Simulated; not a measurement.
H2O2 on a (001) slab of BN (P6_3/mmc (No. 194)), 2 planes, outer planes BN (top) and BN (bottom), 1 a cell of 49.0 Å², relaxed and still whole (its atoms last):

```xyz
40
Lattice="7.5193 0.0000 0.0000 -3.7597 6.5119 0.0000 0.0000 0.0000 22.9899" Properties=species:S:1:pos:R:3 pbc="T T T"
B     1.2532    0.7235    8.0000
B     0.0000    2.8942    8.0000
B    -1.2532    5.0648    8.0000
B     3.7597    0.7235    8.0000
B     2.5064    2.8942    8.0000
B     1.2532    5.0648    8.0000
B     6.2661    0.7235    8.0000
B     5.0129    2.8942    8.0000
B     3.7597    5.0648    8.0000
N     0.0000    1.4471    8.0000
N    -1.2532    3.6177    8.0000
N    -2.5064    5.7884    8.0000
N     2.5064    1.4471    8.0000
N     1.2532    3.6177    8.0000
N     0.0000    5.7884    8.0000
N     5.0129    1.4471    8.0000
N     3.7597    3.6177    8.0000
N     2.5064    5.7884    8.0000
B    -0.0180    1.4600   11.3468
B    -1.2698    3.6229   11.3668
B    -2.5280    5.8023   11.3588
B     2.4891    1.4595   11.3494
B     1.2353    3.6285   11.3460
B    -0.0118    5.8018   11.3552
B     4.9969    1.4591   11.3462
B     3.7426    3.6283   11.3474
B     2.4890    5.8008   11.3468
N     1.2359    0.7352   11.3508
N    -0.0167    2.9055   11.3380
N    -1.2703    5.0770   11.3980
N     3.7427    0.7350   11.3500
N     2.4893    2.9056   11.3477
N     1.2366    5.0764   11.3428
N     6.2491    0.7352   11.3477
N     4.9951    2.9052   11.3440
N     3.7424    5.0763   11.3506
O     2.6485   -2.9364   14.4880
O     2.7356   -1.4755   14.5261
H     1.8120   -3.0717   14.9726
H     2.5789   -1.2819   13.5763
```

Computed with an electronic-structure code, DFT PBE+D3(BJ), scalar-relativistic, plane waves, PAW. Settings: cutoff 420 eV, Γ-centred mesh 3×3×1 on the computed 40-atom cell, Gaussian smearing of 0.05 eV; no spin polarisation. A dipole correction removes the field between periodic images along c.

It binds with 0.22 eV a molecule against the clean slab and the free molecule (no zero-point or thermal terms); its shortest contact is H–N 2.19 Å. Take first-order desorption with no barrier to adsorption, no reaction on the face and an assumed prefactor of 10^13 s⁻¹.

Q: How long does a molecule stay at 300 K?

A: τ = ν⁻¹·exp(E/k_BT) with k_BT = 0.0259 eV: E/k_BT = 8.5, so τ ≈ 5×10^-10 s. At about one hit a site a second (10⁻⁶ mbar) the coverage is near τ × 1 s⁻¹, so a layer needs more than atmospheric pressure.

Q: Where does its peak lie in a desorption experiment heated at 5 K/s?

A: The peak obeys E/(k_B·T_p²) = (ν/β)·exp(−E/k_BT_p). Solving gives T_p ≈ 87 K (E/k_BT_p = 29.4). An error of 0.1 eV in E moves it by about 39 K, and larger molecules have larger prefactors, which lowers it.

Q: Is this physisorption or chemisorption?

A: The tightest contact, O–B 3.13 Å, is 2.08 times the sum of covalent radii, and deformation and lateral interaction add up to 0.00 eV; under 0.01 e cross the plane between them. This is physisorption.

The clean reference is an ideal cut relaxed in this small cell. Real faces with dangling bonds reconstruct or are passivated, and a lower clean face would weaken the binding, shorten τ and lower T_p.

Wall times, where recorded: PBE+D3(BJ) cell relaxation (4 atoms), 2.4 s; PBE+D3(BJ) single point (3 runs, 4 to 40 atoms), 2.5 to 31 s each; PBE+D3(BJ) relaxation (5 runs, 4 to 40 atoms), 12 s to 19 min each. They ran on 4 threads of AMD EPYC 9R45 (Zen 5) or Arm Neoverse V2. Launch command of the longest: `dft run input.yaml --threads 4 --pin off --max-ram 10240MiB --backend cpu --events-out ev --progress --plain --runs-dir out`. Each time covers all that its run computed. The hosts were shared with other jobs. The program was a development build.
